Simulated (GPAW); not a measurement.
Here is a GPAW 26.7.0 calculation.

run.py

```python
from ase import Atoms
from ase.filters import FrechetCellFilter
from ase.io import write
from ase.optimize import BFGS
from ase.units import GPa
from gpaw import GPAW, PW, setup_paths

setup_paths.insert(0, '.')

atoms = Atoms(['Ge'],
              cell=[[1.397149, -2.600516, 0.0],
                    [1.397149, 2.600516, 0.0],
                    [0.0, 0.0, 2.698231]],
              scaled_positions=[[0.5, 0.5, 0.0]],
              pbc=True)

calc = GPAW(mode=PW(600),
            xc='PBEsol',
            kpts={'size': (11, 11, 10), 'gamma': True},
            occupations={'name': 'fermi-dirac', 'width': 0.05},
            nbands=8,
            convergence={'density': 1e-05, 'forces': 0.0001},
            maxiter=150,
            txt='gpaw.txt')
atoms.calc = calc
opt = BFGS(FrechetCellFilter(atoms, scalar_pressure=10 * GPa), trajectory='relax.traj', logfile='-')
done = opt.run(fmax=0.02, steps=60)
calc.write('gs.gpw')
write('result.traj', atoms)
print('Converged:', done)
print('Cell:', atoms.cell.cellpar().round(4))
print('Volume:', round(atoms.get_volume(), 4))
print(atoms.get_scaled_positions().round(5))
```

Potentials or basis: PAW data sets generated in the run's folder for this functional, pw.

Command:

```sh
$ gpaw-setup -f PBEsol Ge
$ OMP_NUM_THREADS=1 python run.py
```

Question: Estimate the relaxed volume.

Answer: 16.62 Å³/atom.

Question: Estimate the space group after relaxing (to 0.05 Å).

Answer: Cmmm (No. 65).

Question: What does it give for the band gap on the k mesh?

Answer: None (metal or under the smearing width).

Question: Predict the relaxed cell.

Answer: a = 2.743 Å, b = 2.743 Å, c = 2.581 Å, α = 90.00°, β = 90.00°, γ = 121.14°.

Stress tensor (GPa, compression positive):
```
10.05  0.00  0.00
 0.00  9.96  0.00
 0.00  0.00  9.87
```

Caveat: the real-space grid changes only in steps as the cell moves; the volume moved by over 15 % at a fixed basis, so the end points are rough.

The PBEsol cell relaxation behind this needed 1.8 min on one thread of Arm Neoverse V1. The host was shared with other jobs, which can slow a run.
